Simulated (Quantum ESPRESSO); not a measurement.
# TaS2 (P-3m1) in Quantum ESPRESSO: further runs

Aim: see how the results for TaS2 move with the level of theory and the settings. Levels: BLYP, PBEsol, WC, PBE+D2. Tasks: phonons.

Program: Quantum ESPRESSO 7.5. These are calculated values, not measurements. Logs are shortened: lines on timing, memory, paths and dates and some standing lists are left out, and cuts for length are marked.

### 1 The structure

The structure is trigonal, space group P-3m1 (No. 164). Conventional cell: a = 3.350 Å, b = 3.350 Å, c = 5.860 Å, α = 90.00°, β = 90.00°, γ = 120.00°. Around Ta (site symmetry -3m) lie 6 S at 2.43 Å. S (site symmetry 3m) is surrounded by 3 Ta at 2.43 Å.

### 2 Phonons, BLYP

File pw.in:

```
&CONTROL
  calculation = 'scf'
  prefix = 'pwscf'
  outdir = './tmp'
  pseudo_dir = './pseudo'
  tprnfor = .true.
  tstress = .true.
  disk_io = 'low'
/
&SYSTEM
  ibrav = 0
  nat = 3
  ntyp = 2
  ecutwfc = 58
  nbnd = 19
  input_dft = 'blyp'
  occupations = 'smearing'
  smearing = 'mv'
  degauss = 0.01469973
/
&ELECTRONS
  conv_thr = 6d-10
  electron_maxstep = 120
  mixing_beta = 0.5
/
ATOMIC_SPECIES
Ta   180.9479 Ta.upf
S     32.0600 S.upf
CELL_PARAMETERS angstrom
   3.3500000000    0.0000000000    0.0000000000
  -1.6750000000    2.9011851027    0.0000000000
   0.0000000000    0.0000000000    5.8600000000
ATOMIC_POSITIONS crystal
Ta     0.0000000000    0.0000000000    0.0000000000
S      0.6666666667    0.3333333333    0.7500000000
S      0.3333333333    0.6666666667    0.2500000000
K_POINTS automatic
9 9 5 0 0 0
```

File relax.in:

```
&CONTROL
  calculation = 'relax'
  prefix = 'pwscf'
  outdir = './tmp'
  pseudo_dir = './pseudo'
  tprnfor = .true.
  tstress = .true.
  disk_io = 'low'
  nstep = 40
  forc_conv_thr = 0.0001
  etot_conv_thr = 1d-06
/
&SYSTEM
  ibrav = 0
  nat = 3
  ntyp = 2
  ecutwfc = 58
  nbnd = 19
  input_dft = 'blyp'
  occupations = 'smearing'
  smearing = 'mv'
  degauss = 0.01469973
/
&ELECTRONS
  conv_thr = 6d-10
  electron_maxstep = 120
  mixing_beta = 0.5
/
&IONS
  ion_dynamics = 'bfgs'
/
ATOMIC_SPECIES
Ta   180.9479 Ta.upf
S     32.0600 S.upf
CELL_PARAMETERS angstrom
   3.3500000000    0.0000000000    0.0000000000
  -1.6750000000    2.9011851027    0.0000000000
   0.0000000000    0.0000000000    5.8600000000
ATOMIC_POSITIONS crystal
Ta     0.0000000000    0.0000000000    0.0000000000
S      0.6666666667    0.3333333333    0.7500000000
S      0.3333333333    0.6666666667    0.2500000000
K_POINTS automatic
9 9 5 0 0 0
```

File scf2.in:

```
&CONTROL
  calculation = 'scf'
  prefix = 'pwscf'
  outdir = './tmp'
  pseudo_dir = './pseudo'
  tprnfor = .true.
  tstress = .true.
  disk_io = 'low'
/
&SYSTEM
  ibrav = 0
  nat = 3
  ntyp = 2
  ecutwfc = 58
  nbnd = 19
  input_dft = 'blyp'
  occupations = 'smearing'
  smearing = 'mv'
  degauss = 0.01469973
/
&ELECTRONS
  conv_thr = 1d-13
  electron_maxstep = 120
  mixing_beta = 0.5
  startingpot = 'file'
  startingwfc = 'file'
/
ATOMIC_SPECIES
Ta   180.9479 Ta.upf
S     32.0600 S.upf
CELL_PARAMETERS angstrom
   3.3500000000    0.0000000000    0.0000000000
  -1.6750000000    2.9011851027    0.0000000000
   0.0000000000    0.0000000000    5.8600000000
ATOMIC_POSITIONS crystal
Ta     0.0000000000    0.0000000000    0.0000000000
S      0.6666666667    0.3333333333    0.7355780185
S      0.3333333333    0.6666666667    0.2644219815
K_POINTS automatic
9 9 5 0 0 0
```

File ph.in:

```
phonons of TaS2
&INPUTPH
  prefix = 'pwscf'
  outdir = './tmp'
  tr2_ph = 1d-16
  fildyn = 'dyn'
  niter_ph = 60
  alpha_mix(1) = 0.4
/
0.0000000000 0.0000000000 0.0000000000
```

File dynmat.in:

```
&INPUT
  fildyn = 'dyn'
  asr = 'crystal'
  filout = 'dynmat.disp'
  fileig = 'dynmat.eig'
/
```

Potentials or basis: PseudoDojo 0.4.1 SR PBE standard.

Launch:

```
$ OMP_NUM_THREADS=1 pw.x -in pw.in > pw.out
$ OMP_NUM_THREADS=1 pw.x -in relax.in > relax.out
$ OMP_NUM_THREADS=1 pw.x -in scf2.in > scf2.out
$ OMP_NUM_THREADS=1 ph.x -in ph.in > ph.out
$ OMP_NUM_THREADS=1 dynmat.x -in dynmat.in > dynmat.out
```

pw.out:

```text
This program is part of the open-source Quantum ESPRESSO suite
     for quantum simulation of materials; please cite
         "P. Giannozzi et al., J. Phys.:Condens. Matter 21 395502 (2009);
         "P. Giannozzi et al., J. Phys.:Condens. Matter 29 465901 (2017);
         "P. Giannozzi et al., J. Chem. Phys. 152 154105 (2020);
     in publications or presentations arising from this work. More details at

     IMPORTANT: XC functional enforced from input :
     Exchange-correlation= BLYP
                           (   1   3   1   3   0   0   0)
     Any further DFT definition will be discarded
     Please, verify this is what you really want

     Message from routine setup:
     using ibrav=0 with symmetry is DISCOURAGED, use correct ibrav instead

     G-vector sticks info
     --------------------
     sticks:   dense  smooth     PW     G-vecs:    dense   smooth      PW
     Sum         649     649    199                22937    22937    3755

     Using Slab Decomposition

     bravais-lattice index     =            0
     lattice parameter (alat)  =       6.3306  a.u.
     unit-cell volume          =     384.3390 (a.u.)^3
     number of atoms/cell      =            3
     number of atomic types    =            2
     number of electrons       =        25.00
     number of Kohn-Sham states=           19
     kinetic-energy cutoff     =      58.0000  Ry
     charge density cutoff     =     232.0000  Ry
     scf convergence threshold =      6.0E-10
     mixing beta               =       0.5000
     number of iterations used =            8  plain     mixing
     Exchange-correlation= BLYP
                           (   1   3   1   3   0   0   0)

     celldm(1)=   6.330583  celldm(2)=   0.000000  celldm(3)=   0.000000
     celldm(4)=   0.000000  celldm(5)=   0.000000  celldm(6)=   0.000000

     crystal axes: (cart. coord. in units of alat)
               a(1) = (   1.000000   0.000000   0.000000 )
               a(2) = (  -0.500000   0.866025   0.000000 )
               a(3) = (   0.000000   0.000000   1.749254 )

     reciprocal axes: (cart. coord. in units 2 pi/alat)
               b(1) = (  1.000000  0.577350 -0.000000 )
               b(2) = (  0.000000  1.154701  0.000000 )
               b(3) = (  0.000000 -0.000000  0.571672 )

     PseudoPot. # 1 for Ta read from file:
     Ta.upf
     Pseudo is Norm-conserving + core correction, Zval = 13.0
     Generated using ONCVPSP code by D. R. Hamann
     Using radial grid of 1450 points,  8 beta functions with:
                l(1) =   0
                l(2) =   0
                l(3) =   1
                l(4) =   1
                l(5) =   2
                l(6) =   2
                l(7) =   3
                l(8) =   3

     PseudoPot. # 2 for S  read from file:
     S.upf
     Pseudo is Norm-conserving + core correction, Zval =  6.0
     Generated using ONCVPSP code by D. R. Hamann
     Using radial grid of 1146 points,  6 beta functions with:
                l(1) =   0
                l(2) =   0
                l(3) =   1
                l(4) =   1
                l(5) =   2
                l(6) =   2

     atomic species   valence    mass     pseudopotential
     Ta               13.00   180.94790     Ta( 1.00)
     S                 6.00    32.06000     S ( 1.00)

     12 Sym. Ops., with inversion, found

   Cartesian axes

     site n.     atom                  positions (alat units)
         1        Ta     tau(   1) = (   0.0000000   0.0000000   0.0000000  )
         2        S      tau(   2) = (   0.5000000   0.2886751   1.3119403  )
         3        S      tau(   3) = (  -0.0000000   0.5773503   0.4373134  )

     number of k points=    50  Marzari-Vanderbilt smearing, width (Ry)=  0.0147
                       cart. coord. in units 2pi/alat
        k(    1) = (   0.0000000   0.0000000   0.0000000), wk =   0.0049383
        k(    2) = (   0.0000000   0.0000000   0.1143345), wk =   0.0098765
        k(    3) = (   0.0000000   0.0000000   0.2286689), wk =   0.0098765
        k(    4) = (   0.0000000   0.1283001   0.0000000), wk =   0.0296296
        k(    5) = (   0.0000000   0.1283001   0.1143345), wk =   0.0296296
        k(    6) = (   0.0000000   0.1283001   0.2286689), wk =   0.0296296
[... 42 lines left out ...]
        k(   49) = (  -0.2222222   0.5132002  -0.1143345), wk =   0.0592593
        k(   50) = (  -0.2222222   0.5132002  -0.2286689), wk =   0.0592593

     Dense  grid:    22937 G-vectors     FFT dimensions: (  32,  32,  54)

     Initial potential from superposition of free atoms

     starting charge      24.9990, renormalised to      25.0000
     Starting wfcs are   18 randomized atomic wfcs +    1 random wfcs

     Self-consistent Calculation

     iteration #  1     ecut=    58.00 Ry     beta= 0.50
     Davidson diagonalization with overlap
     ethr =  1.00E-02,  avg # of iterations =  5.2

     Threshold (ethr) on eigenvalues was too large:
     Diagonalizing with lowered threshold

     Davidson diagonalization with overlap
     ethr =  5.89E-04,  avg # of iterations =  1.9

     total energy              =    -174.02720873 Ry
     estimated scf accuracy    <       0.15497492 Ry

     iteration #  2     ecut=    58.00 Ry     beta= 0.50
     Davidson diagonalization with overlap
     ethr =  6.20E-04,  avg # of iterations =  2.0

     total energy              =    -174.04136288 Ry
     estimated scf accuracy    <       0.08720651 Ry

     iteration #  3     ecut=    58.00 Ry     beta= 0.50
     Davidson diagonalization with overlap
     ethr =  3.49E-04,  avg # of iterations =  2.3

     total energy              =    -174.06289657 Ry
     estimated scf accuracy    <       0.02442886 Ry

     iteration #  4     ecut=    58.00 Ry     beta= 0.50
     Davidson diagonalization with overlap
     ethr =  9.77E-05,  avg # of iterations =  1.6

     total energy              =    -174.06599786 Ry
     estimated scf accuracy    <       0.00077228 Ry

     iteration #  5     ecut=    58.00 Ry     beta= 0.50
     Davidson diagonalization with overlap
     c_bands:  1 eigenvalues not converged
     ethr =  3.09E-06,  avg # of iterations =  6.2

     total energy              =    -174.06607997 Ry
     estimated scf accuracy    <       0.00015501 Ry

     iteration #  6     ecut=    58.00 Ry     beta= 0.50
     Davidson diagonalization with overlap
     ethr =  6.20E-07,  avg # of iterations =  1.8

     total energy              =    -174.06610996 Ry
     estimated scf accuracy    <       0.00000254 Ry

     iteration #  7     ecut=    58.00 Ry     beta= 0.50
     Davidson diagonalization with overlap
     ethr =  1.01E-08,  avg # of iterations =  2.9

     total energy              =    -174.06611091 Ry
     estimated scf accuracy    <       0.00000005 Ry

     iteration #  8     ecut=    58.00 Ry     beta= 0.50
     Davidson diagonalization with overlap
     ethr =  1.89E-10,  avg # of iterations =  3.9

     total energy              =    -174.06611095 Ry
     estimated scf accuracy    <          4.5E-09 Ry

     iteration #  9     ecut=    58.00 Ry     beta= 0.50
     Davidson diagonalization with overlap
     ethr =  1.82E-11,  avg # of iterations =  2.0

     total energy              =    -174.06611095 Ry
     estimated scf accuracy    <          8.7E-10 Ry

     iteration # 10     ecut=    58.00 Ry     beta= 0.50
     Davidson diagonalization with overlap
     ethr =  3.49E-12,  avg # of iterations =  2.0

     End of self-consistent calculation

          k = 0.0000 0.0000 0.0000 (  2901 PWs)   bands (ev):

   -57.7524 -24.2150 -24.1946 -24.1946  -4.0313  -1.9917   4.1887   6.8216
     6.8216   9.7304  10.2635  10.2635  11.1075  11.1075  11.3784  15.1448
    15.1448  16.5333  16.8112

          k = 0.0000 0.0000 0.1143 (  2889 PWs)   bands (ev):

   -57.7524 -24.2150 -24.1946 -24.1946  -3.9532  -2.1503   4.5282   6.8315
     6.8315   8.9147  10.2149  10.2149  11.0980  11.0980  11.8642  15.2819
    15.2819  16.5311  17.3342

          k = 0.0000 0.0000 0.2287 (  2865 PWs)   bands (ev):

   -57.7524 -24.2151 -24.1946 -24.1946  -3.7970  -2.4275   5.2592   6.8477
     6.8477   7.7588  10.1389  10.1389  11.0824  11.0824  12.2797  15.5165
    15.5165  16.7450  18.1638

          k = 0.0000 0.1283 0.0000 (  2877 PWs)   bands (ev):

   -57.7509 -24.2303 -24.2080 -24.2027  -3.8421  -2.0043   4.4170   6.5455
     6.9205   9.0257   9.6225   9.8380  11.1248  11.7872  11.8304  14.8201
    15.1270  17.4334  17.5791

          k = 0.0000 0.1283 0.1143 (  2888 PWs)   bands (ev):

   -57.7509 -24.2303 -24.2081 -24.2027  -3.7667  -2.1449   4.7081   6.5291
     6.9118   8.8837   9.2657   9.6471  11.1758  11.7879  12.2877  14.9663
    15.0542  17.2958  18.0931

          k = 0.0000 0.1283 0.2287 (  2867 PWs)   bands (ev):

   -57.7509 -24.2303 -24.2082 -24.2027  -3.6100  -2.4046   5.4022   6.3097
     6.9307   8.3641   8.9044   9.5738  11.2199  11.7763  12.7306  15.0104
    15.2778  17.4911  18.6311

          k = 0.0000 0.2566 0.0000 (  2877 PWs)   bands (ev):

   -57.7470 -24.3196 -24.2232 -24.1905  -3.3307  -2.0323   5.0227   6.1596
     7.0973   7.2221   8.9831   9.4969  10.7770  12.5085  12.5138  15.1713
    15.3379  18.3029  18.7802

          k = 0.0000 0.2566 0.1143 (  2875 PWs)   bands (ev):

   -57.7470 -24.3196 -24.2232 -24.1905  -3.2773  -2.1084   5.0324   6.3113
     7.0571   7.0813   9.0649   9.4981  10.6578  12.5610  13.0050  14.8908
    15.0863  17.8442  18.4064

          k = 0.0000 0.2566 0.2287 (  2857 PWs)   bands (ev):

   -57.7470 -24.3196 -24.2232 -24.1906  -3.1262  -2.3198   5.3281   6.2160
     7.0616   7.2124   8.9308   9.0331  10.7865  12.6019  13.3818  14.5904
    15.1419  17.8536  18.2681

          k = 0.0000 0.3849 0.0000 (  2869 PWs)   bands (ev):

   -57.7426 -24.4192 -24.2463 -24.1704  -2.7064  -2.0080   5.2075   5.9769
     6.3905   7.1006   8.5146   8.7820  10.4838  13.0082  13.2913  15.8291
    16.0744  17.6146  18.1207

          k = 0.0000 0.3849 0.1143 (  2862 PWs)   bands (ev):

   -57.7426 -24.4192 -24.2463 -24.1704  -2.7367  -1.9550   4.9665   5.7124
     6.7681   7.0361   8.9089   9.0135  10.2375  13.0351  13.6680  15.4133
    15.5052  16.9630  17.4547

          k = 0.0000 0.3849 0.2287 (  2861 PWs)   bands (ev):

   -57.7426 -24.4192 -24.2463 -24.1705  -2.6623  -2.0450   4.9327   5.6500
     7.0006   7.0518   8.9140   8.9666  10.1966  13.1011  13.6266  15.3321
    15.3838  16.9146  17.1632
[... 183 lines left out ...]
   -57.7398 -24.4832 -24.2614 -24.1572  -2.4041  -1.7869   4.3452   6.2891
     6.7658   6.9581   7.7570   8.8859  10.3137  13.4123  13.8482  15.8532
    16.0018  17.3055  18.0612

          k = 0.0000 0.5132-0.2287 (  2858 PWs)   bands (ev):

   -57.7398 -24.4831 -24.2614 -24.1573  -2.4691  -1.6927   4.2723   5.9314
     6.8204   6.8848   8.4666   9.0424  10.0955  13.4172  13.8385  15.6229
    15.9545  16.8221  17.5568

          k =-0.1111 0.3208-0.1143 (  2866 PWs)   bands (ev):

   -57.7441 -24.3764 -24.2497 -24.1769  -2.8087  -2.1608   5.6411   5.9354
     6.4034   7.3413   8.0569   8.8175  11.3170  12.1141  13.3958  14.9818
    16.1087  18.8490  19.0288

          k =-0.1111 0.3208-0.2287 (  2865 PWs)   bands (ev):

   -57.7441 -24.3764 -24.2497 -24.1770  -2.6716  -2.3166   5.4160   5.9564
     6.7313   7.3743   8.1130   8.7165  11.2668  12.1678  13.5762  14.8870
    15.5406  18.4607  18.7409

          k =-0.1111 0.4491-0.1143 (  2860 PWs)   bands (ev):

   -57.7404 -24.4512 -24.2756 -24.1603  -2.3200  -2.0246   4.8792   6.0607
     6.7499   6.9632   7.9195   8.1101  11.1379  12.7498  13.7722  15.2870
    16.9861  17.4141  18.2889

          k =-0.1111 0.4491-0.2287 (  2862 PWs)   bands (ev):

   -57.7404 -24.4512 -24.2756 -24.1604  -2.3772  -1.9507   4.7820   5.7405
     6.8583   7.1600   8.1046   8.3380  10.9223  12.7731  13.7574  15.1207
    16.7007  17.4040  17.6773

          k =-0.2222 0.5132-0.1143 (  2862 PWs)   bands (ev):

   -57.7385 -24.4459 -24.3353 -24.1516  -2.0959  -1.8693   4.9076   5.7957
     6.5203   7.1314   7.2717   8.0200  11.8948  12.7178  13.5561  15.0101
    16.4838  17.3872  18.9345

          k =-0.2222 0.5132-0.2287 (  2869 PWs)   bands (ev):

   -57.7385 -24.4458 -24.3353 -24.1517  -2.1480  -1.8128   4.9030   5.6809
     6.6012   7.0656   7.4563   8.0923  11.6041  12.5848  13.5207  15.1044
    17.0016  17.6894  18.4963

     the Fermi energy is    11.1053 ev

!    total energy              =    -174.06611095 Ry
     estimated scf accuracy    <          1.2E-11 Ry
     smearing contrib. (-TS)   =      -0.00039349 Ry
     internal energy E=F+TS    =    -174.06571746 Ry

     The total energy is F=E-TS. E is the sum of the following terms:
     one-electron contribution =     -61.88246261 Ry
     hartree contribution      =      40.49295182 Ry
     xc contribution           =     -41.97182046 Ry
     ewald contribution        =    -110.70438622 Ry

     convergence has been achieved in  10 iterations

     Forces acting on atoms (cartesian axes, Ry/au):

     atom    1 type  1   force =     0.00000000   -0.00000000    0.00000000
     atom    2 type  2   force =    -0.00000000   -0.00000000   -0.05802692
     atom    3 type  2   force =     0.00000000   -0.00000000    0.05802692

     Total force =     0.082062     Total SCF correction =     0.000005

     Computing stress (Cartesian axis) and pressure

          total   stress  (Ry/bohr**3)                   (kbar)     P=      153.88
   0.00100467   0.00000000  -0.00000000          147.79        0.00       -0.00
   0.00000000   0.00100467  -0.00000000            0.00      147.79       -0.00
  -0.00000000  -0.00000000   0.00112889           -0.00       -0.00      166.06

=------------------------------------------------------------------------------=
   JOB DONE.
=------------------------------------------------------------------------------=
```

It took 15 min on 1 thread of Arm Neoverse V2, shared host; peak memory 0.1 GiB.

Results:

```
Free energy                   : -2368.4139 eV
Pressure after relaxing       : 7.8 GPa
Band gap on the k mesh        : none (metal or under the smearing width)
Highest phonon frequency at Γ : 376 cm⁻¹
```

Stress tensor (GPa, compression positive):
```
8.66 0.00 0.00
0.00 8.66 0.00
0.00 0.00 6.13
```

Step by step:
```csv
step,energy change (eV),largest force (eV/Å),pressure (GPa)
1,0.0000,1.4919,15.39
2,-0.0743,0.9311,12.50
3,-0.1170,0.3387,9.50
4,-0.1238,0.0122,7.88
5,-0.1238,0.0003,7.82
```

Final structure:
```
Ta S
1.0
     3.35000    0.00000    0.00000
    -1.67500    2.90119    0.00000
     0.00000    0.00000    5.86000
Ta S
1 2
Cartesian
  0.0000 0.0000 0.0000
  1.6750 0.9671 4.3105
  0.0000 1.9341 1.5495
```

Phonon frequencies in cm⁻¹ (negative: imaginary):
```tsv
q point	frequencies
(0.000, 0.000, 0.000)	10 10 10 214 214 259 259 365 376
```

Optical modes at Γ, degenerate ones joined:
```tsv
cm⁻¹	components	symmetry	active in
214	2	Eu	IR
259	2	Eg	Raman
365	1	A2u	IR
376	1	A1g	Raman
```

Caveat: the mesh is thin for the phonons of a metal; the potentials were made for another functional, which shifts forces and pressure; the cell is more than 3 GPa from zero pressure, which shifts response properties; this functional lacks dispersion, which binds the layers, so the pressure and a relaxed spacing across them are unreliable.

(Part 1 of 3 ends here.)
